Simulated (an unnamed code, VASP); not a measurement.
## Mo32N (interstitial N in bcc Mo, hop from an octahedral to the next octahedral site): VASP beside the unnamed code

One calculation is typed for both programs; each brings its own data sets. How far apart do they land? The structure shown is the start of the unnamed-code relaxation below; VASP solves that cell, so the two are compared at the walk's first step.

Method: plane waves, with VASP 6.6.1 beside it; PBE with D3(BJ), in the unnamed code.

### Step 1. Set-up

The cell holds 33 atoms: 32 Mo and 1 N. Cell: a = 8.856 Å, b = 8.856 Å, c = 8.856 Å, α = 60.0°, β = 60.0°, γ = 60.0°. It derives from Mo (Mo (Im-3m)). Nearest the centre at fractional (0.375, 0.375, 0.625): Mo29 at 1.57 Å, Mo7 at 1.57 Å, N33 at 1.57 Å, Mo8 at 2.21 Å, Mo22 at 2.21 Å, Mo14 at 2.21 Å, Mo4 at 2.21 Å, Mo15 at 3.50 Å.

### Step 2. The unnamed code: relaxation, PBE with D3(BJ)

The unnamed code runs on its default PAW (the set named soft_2) files.

The two programs are compared at the cell with which this relaxation starts, whose forces are those of its first step.

File input.yaml:

```yaml
relax:
  f_tol: 0.02
  max_steps: 80
  escape_saddle: false
crystal:
  lattice:
    - [0.0, 6.26207933, 6.26207933]
    - [6.26207933, 0.0, 6.26207933]
    - [6.26207933, 6.26207933, 0.0]
  atoms:
    - { symbol: Mo, position: [0.0, 0.0, 0.0] }
    - { symbol: Mo, position: [0.125, 0.125, 0.125] }
    - { symbol: Mo, position: [0.25, 0.25, 0.25] }
    - { symbol: Mo, position: [0.375, 0.375, 0.375] }
    - { symbol: Mo, position: [0.0, 0.0, 0.5] }
    - { symbol: Mo, position: [0.125, 0.125, 0.625] }
    - { symbol: Mo, position: [0.25, 0.25, 0.75] }
    - { symbol: Mo, position: [0.375, 0.375, 0.875] }
    - { symbol: Mo, position: [0.0, 0.5, 0.0] }
    - { symbol: Mo, position: [0.125, 0.625, 0.125] }
    - { symbol: Mo, position: [0.25, 0.75, 0.25] }
    - { symbol: Mo, position: [0.375, 0.875, 0.375] }
    - { symbol: Mo, position: [0.0, 0.5, 0.5] }
    - { symbol: Mo, position: [0.125, 0.625, 0.625] }
    - { symbol: Mo, position: [0.25, 0.75, 0.75] }
    - { symbol: Mo, position: [0.375, 0.875, 0.875] }
    - { symbol: Mo, position: [0.5, 0.0, 0.0] }
    - { symbol: Mo, position: [0.625, 0.125, 0.125] }
    - { symbol: Mo, position: [0.75, 0.25, 0.25] }
    - { symbol: Mo, position: [0.875, 0.375, 0.375] }
    - { symbol: Mo, position: [0.5, 0.0, 0.5] }
    - { symbol: Mo, position: [0.625, 0.125, 0.625] }
    - { symbol: Mo, position: [0.75, 0.25, 0.75] }
    - { symbol: Mo, position: [0.875, 0.375, 0.875] }
    - { symbol: Mo, position: [0.5, 0.5, 0.0] }
    - { symbol: Mo, position: [0.625, 0.625, 0.125] }
    - { symbol: Mo, position: [0.75, 0.75, 0.25] }
    - { symbol: Mo, position: [0.875, 0.875, 0.375] }
    - { symbol: Mo, position: [0.5, 0.5, 0.5] }
    - { symbol: Mo, position: [0.625, 0.625, 0.625] }
    - { symbol: Mo, position: [0.75, 0.75, 0.75] }
    - { symbol: Mo, position: [0.875, 0.875, 0.875] }
    - { symbol: "N", position: [0.25, 0.5, 0.5] }
basis:
  ecutwfc: 420
  xc_grid: 2
hamiltonian:
  xc: pbe
  dispersion: d3bj
kpoints:
  mp_grid: { grid: [4, 4, 4] }
scf:
  occupations: { method: methfessel_paxton, width: 0.1 }
  max_iter: 120
output:
  forces: true
checkpoint:
  write: "../end.run"
  compress: false
  write_wavefunctions: true
  write_every: 100000
```

Run with:

```bash
$ dft run input.yaml --threads 4 --pin off --max-ram 14131MiB --backend cpu --events-out ev --progress --plain --runs-dir out
```

Numbers of over 12 decimals in the logs are rounded to 6 here.

What it wrote:

```text
Engine: dft, aarch64-unknown-linux-gnu
Pseudopotentials: kind: paw
Pseudopotential: Mo, paw, valence charge 14, recommended cutoff 420 eV (normal), Mo.paw
Pseudopotential: N, paw, valence charge 5, recommended cutoff 420 eV (normal), N.paw
Functional definition: PBE
  parameter kappa = 0.804
  parameter beta = 0.066725
  exchange = pbe_x(kappa = kappa, mu = beta*pi^2/3)
  correlation = pbe_c(beta = beta)
Crystal: 33 atoms, lattice volume = 491.118 Å³
Basis set: ecut = 420 eV, 9577 PW (Γ), exchange–correlation on 120×120×120 points (8 copies of the dense FFT grid, shifted against one another)
Bands: 272, of which v1, the nominal top of the filled ones, is band 227 counted from 1 (226 counted from 0)
Symmetry: 16 space group operations
Space group: I4/mmm (ITA 139), of the structure as read, at distance tolerance 7.9e-5 Å
k-points: 13 of 64
Non-local potential: Mo, projectors of the file, l = 0: 3, l = 1: 2, l = 2: 2, l = 3: 1
Non-local potential: N, projectors of the file, l = 0: 2, l = 1: 2, l = 2: 1
PAW form: soft (Blöchl's): semilocal exchange-correlation on the pseudo side does not see the compensation charge
PAW one-centre angular grid: Mo, 590 points (default); XC on 64 Gauss nodes
PAW one-centre angular grid: N, 110 points (default); XC on 64 Gauss nodes
Initial density: superposition of atomic densities (neutral atoms: chi_scale 0, normalization atom), corrected by the library's trained network
Initial wavefunctions: pseudopotential atomic-orbital guess
Functional: x = pbe(κ = 0.804, μ = 0.219515), c = pbe(β = 0.066725)
SCF iter   1: F=—  HF=-158993.152994 eV  |F-HF|=—  |Δ(HF+E_count)|=         —  Δρ=7.60e-3  dr2=6.79e-1  ethr=1.77e-3  ⟨swp⟩=4.5  Hψ=11593  notcnv=0
preconditioner: auto → Kerker (q_TF=auto, 2.692 Å⁻¹)  [metal: Δε(μ)=0.005 eV  Ē_g=4.618 eV  σ=0.100 eV  W_gap=0.04  n_scr=168 (ndim 8)  ℏωp=23.5 eV  f_vac=0.000  D(μ)=27.20/eV (n_scr^D=258)]
SCF iter   2: F=—  HF=-158993.106463 eV  |F-HF|=—  |Δ(HF+E_count)|=   4.65e-2  S|Δr|=    0.00e0  Δρ=3.81e-3  dr2=1.73e-1  ethr=1.50e-4  ⟨swp⟩=1.0  Hψ=4069  notcnv=0  defer=1
SCF iter   3: F=—  HF=-158993.087946 eV  |F-HF|=—  |Δ(HF+E_count)|=   1.85e-2  S|Δr|=    0.00e0  Δρ=5.48e-4  dr2=2.22e-3  ethr=3.82e-5  ⟨swp⟩=2.0  Hψ=4398  notcnv=0  defer=1
SCF iter   4: F=—  HF=-158993.085407 eV  |F-HF|=—  |Δ(HF+E_count)|=   2.54e-3  S|Δr|=    0.00e0  Δρ=1.31e-4  dr2=1.01e-4  ethr=4.90e-7  ⟨swp⟩=2.0  Hψ=5853  notcnv=0  defer=1
SCF iter   5: F=-158993.085386 eV  HF=-158993.085391 eV  |F-HF|=4.63e-6  |Δ(HF+E_count)|=   1.59e-5  S|Δr|=    0.00e0  Δρ=3.28e-5  dr2=6.74e-6  ethr=2.21e-9  ⟨swp⟩=3.0  Hψ=12474  notcnv=0
SCF 1 converged in 5 iterations: F = -158993.085386 eV  dr2 = 6.74e-6
  greatest PAW one-centre occupation: 0.999 electrons in one spin orbital (limit 2), on the Mo atom at site 13 (counted from 0), in its partial waves of l = 0
relax step   1: F+E_penalty+E_count = -158993.08538635 eV  Δ(F+E_penalty+E_count) = +0.000e0 eV  max|allowed force component| = 2.005e1 eV/Å  Δτ_max = 0.0000 Å  (5 SCF iters, dr2 threshold 1.00e-5 eV, accepted)
Initial density: handed on by an earlier stage of this run
Initial wavefunctions: those handed on with the density
iter 1 solved again at ethr=1.66e-3 eV; its pass at ethr=3.10e-3 eV (dr2=7.54e0 eV) is discarded
SCF iter   1: F=—  HF=-158997.925292 eV  |F-HF|=—  |Δ(HF+E_count)|=         —  Δρ=2.63e-2  dr2=7.57e0  ethr=1.66e-3  ⟨swp⟩=1.3  Hψ=15230  notcnv=0  defer=275
preconditioner: auto → Kerker (q_TF=auto, 2.692 Å⁻¹)  [metal: Δε(μ)=0.007 eV  Ē_g=4.550 eV  σ=0.100 eV  W_gap=0.06  n_scr=168 (ndim 8)  ℏωp=23.5 eV  f_vac=0.000  D(μ)=24.94/eV (n_scr^D=258)]
SCF iter   2: F=—  HF=-158997.385589 eV  |F-HF|=—  |Δ(HF+E_count)|=   5.40e-1  S|Δr|=    0.00e0  Δρ=1.28e-2  dr2=1.94e0  ethr=1.66e-3  ⟨swp⟩=2.0  Hψ=4572  notcnv=0  defer=275
SCF iter   3: F=—  HF=-158997.225620 eV  |F-HF|=—  |Δ(HF+E_count)|=   1.60e-1  S|Δr|=    0.00e0  Δρ=2.26e-3  dr2=4.67e-2  ethr=4.28e-4  ⟨swp⟩=2.1  Hψ=5523  notcnv=0  defer=381
SCF iter   4: F=—  HF=-158997.217363 eV  |F-HF|=—  |Δ(HF+E_count)|=   8.26e-3  S|Δr|=    0.00e0  Δρ=5.10e-4  dr2=3.31e-3  ethr=1.03e-5  ⟨swp⟩=2.0  Hψ=4540  notcnv=0  defer=381
SCF iter   5: F=—  HF=-158997.216870 eV  |F-HF|=—  |Δ(HF+E_count)|=   4.93e-4  S|Δr|=    0.00e0  Δρ=1.42e-4  dr2=2.08e-4  ethr=7.30e-7  ⟨swp⟩=2.0  Hψ=4494  notcnv=0  defer=381
SCF iter   6: F=-158997.216834 eV  HF=-158997.216837 eV  |F-HF|=3.11e-6  |Δ(HF+E_count)|=   3.37e-5  S|Δr|=    0.00e0  Δρ=2.95e-5  dr2=5.56e-6  ethr=2.21e-8  ⟨swp⟩=2.8  Hψ=11301  notcnv=0
SCF 2 converged in 6 iterations: F = -158997.216834 eV  dr2 = 5.56e-6
  greatest PAW one-centre occupation: 0.998 electrons in one spin orbital (limit 2), on the Mo atom at site 13 (counted from 0), in its partial waves of l = 0
[...]
k-point 2: bands = [... 223 lower, 21.4151, 21.5574, 21.5774, 21.7123, 21.8318, 21.9428, 21.9460, 21.9619, ... 41 higher]
  k-point 12: bands = [... 223 lower, 21.5637, 21.7778, 21.8211, 21.8593, 21.8593, 21.9370, 21.9370, 22.0885, ... 41 higher]
--- Relaxed structure (6 steps of the walk, 6 accepted, 0 SCFs on fresh bases) ---
  F+E_penalty+E_count = -158998.95719742 eV   max|allowed force component| = 2.168e-3 eV/Å
  atoms:
    - { symbol: Mo, position: [0.00352046, 0.0, 0.0] }
    - { symbol: Mo, position: [0.126467, 0.123533, 0.123533] }
    - { symbol: Mo, position: [0.249416, 0.246665, 0.246665] }
    - { symbol: Mo, position: [0.403730, 0.346270, 0.346270] }
    - { symbol: Mo, position: [-0.00333531, 0.00725482, 0.499416] }
    - { symbol: Mo, position: [0.125950, 0.124313, 0.624050] }
    - { symbol: Mo, position: [0.250000, 0.255918, 0.744082] }
    - { symbol: Mo, position: [0.374050, 0.375950, 0.875687] }
    - { symbol: Mo, position: [-0.00333531, 0.499416, 0.00725482] }
    - { symbol: Mo, position: [0.125950, 0.624050, 0.124313] }
    - { symbol: Mo, position: [0.250000, 0.744082, 0.255918] }
    - { symbol: Mo, position: [0.374050, 0.875687, 0.375950] }
    - { symbol: Mo, position: [0.00591751, 0.500000, 0.500000] }
    - { symbol: Mo, position: [0.096270, 0.653730, 0.653730] }
    - { symbol: Mo, position: [0.250584, 0.753335, 0.753335] }
    - { symbol: Mo, position: [0.373533, 0.876467, 0.876467] }
    - { symbol: Mo, position: [0.496480, 0.0, 0.0] }
    - { symbol: Mo, position: [0.631675, 0.118325, 0.118325] }
    - { symbol: Mo, position: [0.757255, 0.246665, 0.246665] }
    - { symbol: Mo, position: [0.873533, 0.376467, 0.376467] }
    - { symbol: Mo, position: [0.503335, -0.00725482, 0.500584] }
    - { symbol: Mo, position: [0.625687, 0.124313, 0.624050] }
    - { symbol: Mo, position: [0.75, 0.253520, 0.746480] }
    - { symbol: Mo, position: [0.874313, 0.375950, 0.875687] }
    - { symbol: Mo, position: [0.503335, 0.500584, -0.00725482] }
    - { symbol: Mo, position: [0.625687, 0.624050, 0.124313] }
    - { symbol: Mo, position: [0.75, 0.746480, 0.253520] }
    - { symbol: Mo, position: [0.874313, 0.875687, 0.375950] }
    - { symbol: Mo, position: [0.494082, 0.500000, 0.5] }
    - { symbol: Mo, position: [0.626467, 0.623533, 0.623533] }
    - { symbol: Mo, position: [0.742745, 0.753335, 0.753335] }
    - { symbol: Mo, position: [0.868325, 0.881675, 0.881675] }
    - { symbol: N, position: [0.250000, 0.500000, 0.5] }
```

The job ended after 3.6 min (4 threads of Arm Neoverse V1, shared host; peak memory 3.5 GiB).

### Step 3. VASP: single point, PBE with D3(BJ), start cell

The same cell, functional, mesh and smearing now go to VASP, with its own data sets.

Lines of VASP's logs that name or quote its potential files are left out.

File INCAR:

```
SYSTEM = Mo32N
PREC = Accurate
ENCUT = 520
EDIFF = 1E-06
NELM = 120
ISMEAR = 1
SIGMA = 0.1
LREAL = Auto
ALGO = Normal
GGA = PE
IVDW = 12
NBANDS = 264
LASPH = .TRUE.
LORBIT = 11
LWAVE = .FALSE.
LCHARG = .FALSE.
ISIF = 2
GGA_COMPAT = .FALSE.
KPAR = 4
```

File POSCAR:

```
Mo32N
1.0
    0.0000000000      6.2620793337      6.2620793337
    6.2620793337      0.0000000000      6.2620793337
    6.2620793337      6.2620793337      0.0000000000
Mo N
32 1
Direct
    0.9999999202      0.9999999734      0.9999999734
    0.1249999402      0.1249999800      0.1249999800
    0.2499999801      0.2499999800      0.2499999800
    0.3749999601      0.3749999601      0.3749999601
    0.9999999535      0.9999999268      0.5000000067
    0.1249999668      0.1249999667      0.6249999534
    0.2499999468      0.2500000266      0.7499999202
    0.3749999268      0.3749999934      0.8749999801
    0.9999999535      0.5000000067      0.9999999268
    0.1249999668      0.6249999534      0.1249999667
    0.2499999468      0.7499999202      0.2500000266
    0.3749999268      0.8749999801      0.3749999934
    0.0000000000      0.4999999734      0.4999999734
    0.1249999335      0.6249999867      0.6249999867
    0.2499999135      0.7499999667      0.7499999668
    0.3749999535      0.8749999668      0.8749999668
    0.4999999734      0.9999999734      0.9999999734
    0.6249999468      0.1249999734      0.1249999734
    0.7499999002      0.2499999800      0.2499999800
    0.8749999535      0.3749999667      0.3749999667
    0.4999999402      0.0000000200      0.4999999401
    0.6249999535      0.1249999667      0.6249999534
    0.7499999468      0.2499999468      0.7500000000
    0.8749999401      0.3749999934      0.8749999801
    0.4999999402      0.4999999401      0.0000000200
    0.6249999535      0.6249999534      0.1249999667
    0.7499999468      0.7500000000      0.2499999468
    0.8749999401      0.8749999801      0.3749999934
    0.4999998936      0.4999999734      0.4999999734
    0.6249999402      0.6249999800      0.6249999800
    0.7499999934      0.7499999667      0.7499999668
    0.8749999468      0.8749999734      0.8749999734
    0.2499999468      0.4999999734      0.4999999734
```

File KPOINTS:

```
Automatic mesh
0
Gamma
4 4 4
0 0 0
```

Potentials, in the order of the species: Mo_sv and N (PBE family, release 64).

Run with:

```bash
$ mpirun -np 4 vasp_std
```

What it wrote:

```text
[banner, memory and clock lines left out]
running    4 mpi-ranks, on    1 nodes
[...]
LDA part: xc-table for (Slater+PW92), standard interpolation
 POSCAR, INCAR and KPOINTS ok, starting setup
[...]
entering main loop
       N       E                     dE             d eps       ncg     rms          rms(c)
DAV:   1     0.624599921778E+04    0.62460E+04   -0.28049E+05  6864   0.183E+03
DAV:   2    -0.488642403278E+02   -0.62949E+04   -0.61507E+04  7176   0.591E+02
DAV:   3    -0.362343489817E+03   -0.31348E+03   -0.30168E+03  9136   0.118E+02
DAV:   4    -0.374106291503E+03   -0.11763E+02   -0.11449E+02  8184   0.167E+01
[...]
DAV:  16    -0.350872841104E+03    0.58903E-05   -0.65774E-05  8848   0.248E-02    0.174E-02
DAV:  17    -0.350872837960E+03    0.31434E-05   -0.17184E-05  7808   0.149E-02    0.806E-03
DAV:  18    -0.350872838386E+03   -0.42529E-06   -0.20902E-06  5024   0.470E-03
   1 F= -.37461599E+03 E0= -.37461554E+03  d E =-.135420E-02
```

Parts of OUTCAR (step 3):

```text
 Edisp (eV)  -23.74315

  Total      72.68221    12.02780    12.02780    -0.00000    -0.00000     0.00000
  in kB     237.11172    39.23839    39.23839    -0.00000    -0.00000     0.00000
  external pressure =      105.20 kB  Pullay stress =        0.00 kB

 POSITION                                       TOTAL-FORCE (eV/Angst)
 -----------------------------------------------------------------------------------
     12.52416     12.52416     12.52416        -0.000000      0.148280      0.148280
      1.56552      1.56552      1.56552        -0.123138      0.000000      0.000000
      3.13104      3.13104      3.13104        -0.167654     -0.327474     -0.327474
      4.69656      4.69656      4.69656       -20.214688      0.000000      0.000000
      9.39312      9.39312     12.52416         0.167654     -0.327474      0.327474
      4.69656      4.69656      1.56552        -0.183580      0.000000      0.060217
      6.26208      6.26208      3.13104        -0.000000      1.551241     -1.551241
      7.82760      7.82760      4.69656         0.183580     -0.060217      0.000000
      9.39312     12.52416      9.39312         0.167654      0.327474     -0.327474
      4.69656      1.56552      4.69656        -0.183580      0.060217      0.000000
      6.26208      3.13104      6.26208        -0.000000     -1.551241      1.551241
      7.82760      4.69656      7.82760         0.183580      0.000000     -0.060217
      6.26208      3.13104      3.13104        -0.000000     -1.551241     -1.551241
      7.82760      4.69656      4.69656        20.214688      0.000000      0.000000
[...]
-----------------------------------------------------------------------------------
    total drift:                                0.006475      0.002922      0.000538

  FREE ENERGIE OF THE ION-ELECTRON SYSTEM (eV)
  ---------------------------------------------------
  free  energy   TOTEN  =      -374.6159896845 eV

  energy  without entropy=     -374.6146354826  energy(sigma->0) =     -374.61553828

[... 2 further parts left out ...]
[key lines of the parts left out:]
E-fermi :  13.0529
```

This run has no spin polarisation, so a moment on Mo, if there is one, isn't seen. Its electron count is odd, so without a moment it is a metal by construction.

### Step 4. Differences

Known differences besides the potentials themselves: the cutoff is 420 eV in the unnamed code and 520 eV in VASP (PREC = Accurate, projectors in real space). Total energies have different zeros and are not compared.

Forces on 7 of the 33 atoms, those with the largest forces and the largest differences (eV/Å; atoms numbered as in POSCAR):

| atom | unnamed code x, y, z | VASP x, y, z |
| --- | --- | --- |
| Mo4 | -20.047, 0.000, 0.000 | -20.215, 0.000, 0.000 |
| Mo5 | 0.167, -0.329, 0.329 | 0.168, -0.327, 0.327 |
| Mo7 | 0.000, 1.529, -1.529 | 0.000, 1.551, -1.551 |
| Mo11 | 0.000, -1.529, 1.529 | 0.000, -1.551, 1.551 |
| Mo13 | 0.000, -1.529, -1.529 | 0.000, -1.551, -1.551 |
| Mo14 | 20.047, 0.000, 0.000 | 20.215, 0.000, 0.000 |
| Mo29 | 0.000, 1.529, 1.529 | 0.000, 1.551, 1.551 |

The forces differ by 25 meV/Å r.m.s., which is 0.8 % of the r.m.s. force of 2.911 eV/Å (both taken over all components).

### Step 5. What came out

- r.m.s. force difference (single point, PBE with D3(BJ), start cell): 0.85 % of the r.m.s. force

The r.m.s. force difference is 0.85 % of the r.m.s. force (single point, PBE with D3(BJ), start cell), within the 3 % picked in this series as the mark of a large difference. VASP runs on this material, other cells and data sets included, that failed, so that no pair exists: single point, PBE (timeout). How closely two codes agree says nothing of how well the functional describes the real material.

[Lines on the potential files, build, host, timing and source positions are cut from VASP's logs without a mark.]

[Logs are printed without paths, hosts, clocks, repeated set-up lines and the standing remarks that a program may print on its own settings, such as how far it seeks lower states.]

[Hosts, paths, dates, database ids (printed as entryN), source tags and the programs' standing remarks are cut or masked in the printed files.]

[VASP runs that did not converge can be left out without a line of their own.]
